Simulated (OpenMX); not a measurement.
## ScF3 in OpenMX: convergence with criterion

Input of the first run (criterion 1.0e-3); the others differ in this setting and in those tied to it:

Contents of ScF3.dat:

```
System.CurrrentDirectory             ./
System.Name                          ScF3
DATA.PATH                            ./DFT_DATA13
level.of.stdout                      1
level.of.fileout                     0
Species.Number                       2
<Definition.of.Atomic.Species
  Sc  Sc7.0-s2p2d1           Sc_CA13
  F   F6.0-s2p2              F_CA13
Definition.of.Atomic.Species>

Atoms.Number                         4
Atoms.SpeciesAndCoordinates.Unit     Ang
<Atoms.SpeciesAndCoordinates
    1  Sc   -0.0418659033   -0.0262012985   -0.0155442313   5.500  5.500
    2  F    -0.0382426610   -0.0017935652    2.0048126176   3.500  3.500
    3  F     0.0525751324    2.0046240325   -0.0013521956   3.500  3.500
    4  F     2.0370085164   -0.0003771703   -0.0090079502   3.500  3.500
Atoms.SpeciesAndCoordinates>

Atoms.UnitVectors.Unit               Ang
<Atoms.UnitVectors
     4.0124500000    0.0000000000    0.0000000000
     0.0000000000    4.0124500000    0.0000000000
     0.0000000000    0.0000000000    4.0124500000
Atoms.UnitVectors>

scf.XcType                           LDA
scf.SpinPolarization                 off
scf.ElectronicTemperature            580.226
scf.energycutoff                     400.0
scf.maxIter                          100
scf.EigenvalueSolver                 band
scf.Kgrid                            5 5 5
scf.Mixing.Type                      rmm-diisk
scf.Init.Mixing.Weight               0.05
scf.Min.Mixing.Weight                0.001
scf.Max.Mixing.Weight                0.3
scf.Mixing.History                   25
scf.Mixing.StartPulay                8
scf.criterion                        1.0e-3
scf.stress.tensor                    on
MD.Type                              nomd
```

Potentials or basis: OpenMX 2013 LDA set, Sc7.0-s2p2d1, F6.0-s2p2, grid cutoff 400 Ry.

Command:

```bash
$ openmx ScF3.dat -nt 1 > ScF3.std
```

The cell isn't the ideal one: atoms moved at random, drawn with an rms of 0.05 Å.

Hardware: 1 thread of Arm Neoverse V1 (shared host).

```tsv
criterion	energy less the tightest run, at zero smearing (meV/atom)	SCF cycles	CPU time (s)	peak memory (GiB)
1.0e-3	0.02	12	43	0.69
1.0e-4	0.01	13	44	0.69
1.0e-5	0.00	16	49	0.69
1.0e-6	0.00	16	43	0.69
1.0e-7	0.00	17	44	0.69
1.0e-8	0.00	19	46	0.69
1.0e-9	0.00	21	49	0.69
1.0e-10	0.00	21	49	0.69
```

Against the tightest run, the energy stays within 1 meV/atom from 1.0e-3 on. The tightest run that finished is the yardstick and may itself not be fully converged.

Caveat, for the tightest run too: an odd mesh through Γ misses points on the zone boundary, where band edges often lie; the basis of atomic orbitals isn't converged, which shifts pressures, moduli and gaps.
